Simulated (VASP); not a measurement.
**H4C: single point with LDA**

The system is H4C.

```xyz
5
Lattice="-2.4789 2.4789 2.4789 2.4789 -2.4789 2.4789 2.4789 2.4789 -2.4789" Properties=species:S:1:pos:R:3 pbc="T T T"
H     1.8501    1.8501   -1.8501
H    -1.8501    1.8501    1.8501
H     1.8501   -1.8501    1.8501
H     0.6289    0.6289    0.6289
C     0.0000    0.0000    0.1500
```

The cell comes from a database or a generator and needn't be the stable form of this composition.

The cell isn't the ideal one: all C atoms moved +0.150 Å, as atom 5 along Cartesian [0 0 1].

```yaml
Program: VASP 6.6.1
Task: single point
Functional: LDA
Potentials_or_basis: VASP PAW LDA potentials, release 64 (H, C)
Cutoff: 520 eV
k_mesh: 6 × 6 × 6
Occupations: gaussian, width 0.05 eV
Spin: no spin polarisation
```

```
Pressure               : 1.7 GPa
Largest force          : 7.257 eV/Å
Band gap on the k mesh : 6.27 eV, direct
```

Forces in eV/Å, atoms in the order of the input:
```
H   -2.012 -2.012  2.154
H   -0.788  0.788  1.474
H    0.788 -0.788  1.474
H    2.012  2.012  2.154
C    0.000  0.000 -7.257
```

Stress tensor (GPa, compression positive):
```
 3.22  9.29  0.00
 9.29  3.22  0.00
 0.00  0.00 -1.43
```

Levels at points of the mesh, in eV from the valence-band top:
| k point | band 1 | band 2 | band 3 | band 4 | band 5 | band 6 | band 7 | band 8 |
| --- | --- | --- | --- | --- | --- | --- | --- | --- |
| (0.00, 0.00, 0.00) | -9.08 | -2.02 | -0.82 | 0.00 | 6.27 | 10.31 | 11.18 | 12.08 |
| (0.50, 0.00, 0.00) | -8.85 | -2.36 | -1.30 | -0.33 | 8.21 | 9.72 | 9.94 | 13.80 |
| (0.00, 0.00, 0.50) | -8.84 | -2.66 | -1.10 | -0.01 | 7.96 | 9.26 | 9.35 | 14.31 |
| (0.50, 0.50, 0.00) | -8.85 | -2.03 | -1.09 | -1.05 | 8.51 | 10.05 | 10.58 | 13.69 |
| (0.50, 0.50, 0.50) | -8.69 | -2.47 | -1.41 | -0.75 | 9.32 | 9.43 | 12.05 | 12.30 |

Run time: 16 s on 1 thread of Intel(R) Xeon(R) 6975P-C (Granite Rapids) (shared host), peak memory 0.16 GiB.

Caveat: forces of over 1 eV/Å show positions far from the minimum, so gaps and moduli don't describe the material at rest. A k mesh can miss the band edges.
